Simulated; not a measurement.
# N interstitial in ZnS

All numbers below come from DFT PBE, scalar-relativistic, plane waves, PAW. Settings: 420 eV cutoff, 2×2×2 k-mesh, shifted by half a step, Gaussian smearing of 0.01 eV, collinear spin in charge 0, -2 alone.

Host crystal, relaxed:

```yaml
crystal:
  lattice:
    - [0.00000, 2.72115, 2.72115]
    - [2.72115, 0.00000, 2.72115]
    - [2.72115, 2.72115, 0.00000]
  atoms:
    - { symbol: Zn, position: [0.00000, 0.00000, 0.00000] }
    - { symbol: S, position: [0.25000, 0.25000, 0.25000] }
```

Supercell of 32 atoms, rows in host cell vectors: -1 3 -1; 3 -1 -1; -1 -1 -1. Atoms relax at the host's cell from a start displaced at random by 0.06 Å near the defect, so other minima may exist. The cell is small, so energies carry finite-size errors of tenths of an eV. The host's Kohn–Sham gap is 2.02 eV.

Defect: N interstitial, charge 0.

Command:

```bash
dft run input.yaml --threads 4 --pin off --max-ram 10240MiB --backend cpu --events-out ev --progress --plain --runs-dir out
```

The input:

```yaml
crystal:
  lattice:
    - [5.4423087484, -5.4423087484, 5.4423087484]
    - [-5.4423087484, 5.4423087484, 5.4423087484]
    - [-5.4423087484, -5.4423087484, -5.4423087484]
  atoms:
    - { symbol: Zn, position: [0.2556981976, 0.259690839, 0.5171454776], spin: 0.091 }
    - { symbol: Zn, position: [0.5, 0.25, 0.25] }
    - { symbol: Zn, position: [0.75, 0.25, 0.0] }
    - { symbol: Zn, position: [0.0, 0.5, 0.5] }
    - { symbol: Zn, position: [0.25, 0.5, 0.25] }
    - { symbol: Zn, position: [1.0, 0.25, 0.75] }
    - { symbol: Zn, position: [0.75, 0.75, 0.5] }
    - { symbol: Zn, position: [0.5, 0.5, 0.0] }
    - { symbol: Zn, position: [0.75, 0.5, 0.75] }
    - { symbol: Zn, position: [-0.008369373, 0.7452705554, 0.2440867929], spin: 0.091 }
    - { symbol: Zn, position: [0.5, 0.0, 0.5] }
    - { symbol: Zn, position: [0.25, 0.75, 0.0] }
    - { symbol: Zn, position: [0.7491458594, 0.0083123207, 0.2537110094], spin: 0.091 }
    - { symbol: Zn, position: [0.5, 0.75, 0.75] }
    - { symbol: Zn, position: [0.0005919498, -3.65125e-05, -0.0063158656], spin: 0.091 }
    - { symbol: Zn, position: [0.25, 0.0, 0.75] }
    - { symbol: S, position: [0.2500675483, -0.0068287549, 0.5086047658], spin: 0.091 }
    - { symbol: S, position: [0.5, 0.0, 0.25] }
    - { symbol: S, position: [0.7488691737, 0.0019304424, 0.0058044395], spin: 0.091 }
    - { symbol: S, position: [0.004247995, 0.2540506466, 0.5035343216], spin: 0.091 }
    - { symbol: S, position: [0.2603253893, 0.261864337, 0.2689763697], spin: 0.091 }
    - { symbol: S, position: [0.0, 0.0, 0.75] }
    - { symbol: S, position: [0.75, 0.5, 0.5] }
    - { symbol: S, position: [0.5, 0.25, 0.0] }
    - { symbol: S, position: [0.75, 0.25, 0.75] }
    - { symbol: S, position: [0.0, 0.5, 0.25] }
    - { symbol: S, position: [0.5, 0.75, 0.5] }
    - { symbol: S, position: [0.25, 0.5, 0.0] }
    - { symbol: S, position: [0.7617178805, 0.7599758098, 0.2505190721], spin: 0.091 }
    - { symbol: S, position: [0.5, 0.5, 0.75] }
    - { symbol: S, position: [5.89647e-05, 0.7584745245, 0.0011788343], spin: 0.091 }
    - { symbol: S, position: [0.25, 0.75, 0.75] }
    - { symbol: "N", position: [0.0016986967, -0.0018426017, 0.2480885953], spin: 0.091 }
  host:
    lattice:
      - [0.0, 2.7211543742, 2.7211543742]
      - [2.7211543742, 0.0, 2.7211543742]
      - [2.7211543742, 2.7211543742, 0.0]
    atoms:
      - { symbol: Zn, position: [0.0, 0.0, 0.0] }
      - { symbol: S, position: [0.25, 0.25, 0.25] }
basis:
  ecutwfc: 420
  xc_grid: 2
kpoints:
  mp_grid: { grid: [2, 2, 2], shift: [0.5, 0.5, 0.5] }
hamiltonian:
  xc: pbe
scf:
  occupations: { method: gaussian, width: 0.01 }
output:
  forces: true
  stress: false
  eigenvalues: true
  populations: true
  charged_corrections:
    defect_position: [0.0, 0.0, 0.25]
    epsilon: [[9.3732, 0.0, 0.0], [0.0, 9.3732, 0.0], [0.0, 0.0, 9.3732]]
  write_density: true
  write_potential: true
  elf: true
  volumetric_format: npy
magnetization:
  spin_polarized: true
relax:
  adjacent_minimum: "off"
  f_tol: 0.025
  max_steps: 45
```

From the output:

```
Warning: RAYON_NUM_THREADS=4 ignored (pool sized by the plan → 4); use --threads N
Crystal: 33 atoms, lattice volume = 644.777 Å³
Basis set: ecut = 420 eV, 12623 PW (Γ), exchange–correlation on 128×128×128 points (8 copies of the dense FFT grid, shifted against one another)
Bands: 181, of which v1, the nominal top of the filled ones, is band 147 counted from 1 (146 counted from 0)
Symmetry: 1 space group operations
Space group: P1 (ITA 1), of the structure as read, at distance tolerance 8.6e-5 Å
k-points: 4 of 8 (time reversal used)
relax step   1: F+E_penalty+E_count = -67941.56158357 eV  Δ(F+E_penalty+E_count) = +0.000e0 eV  max|allowed force component| = 1.828e0 eV/Å  Δτ_max = 0.0000 Å
relax step   2: F+E_penalty+E_count = -67942.02875560 eV  Δ(F+E_penalty+E_count) = -4.672e-1 eV  max|allowed force component| = 6.348e-1 eV/Å  Δτ_max = 0.1463 Å
relax step   3: F+E_penalty+E_count = -67942.20370049 eV  Δ(F+E_penalty+E_count) = -1.749e-1 eV  max|allowed force component| = 5.559e-2 eV/Å  Δτ_max = 0.1232 Å
relax step   4: F+E_penalty+E_count = -67942.20897485 eV  Δ(F+E_penalty+E_count) = -5.274e-3 eV  max|allowed force component| = 4.539e-3 eV/Å  Δτ_max = 0.0259 Å
SCF converged after 7 iterations
Free energy (F): -67942.208975 eV
E sigma→0 (E₀):  -67942.208975 eV
Fermi energy:    6.186079 eV
```

The relaxation gained 0.65 eV in 4 steps. The run took 2.2 min on 4 threads of Oxide Virtual Turin-like Processor (Zen 5), on a shared host, peak memory 2.6 GiB.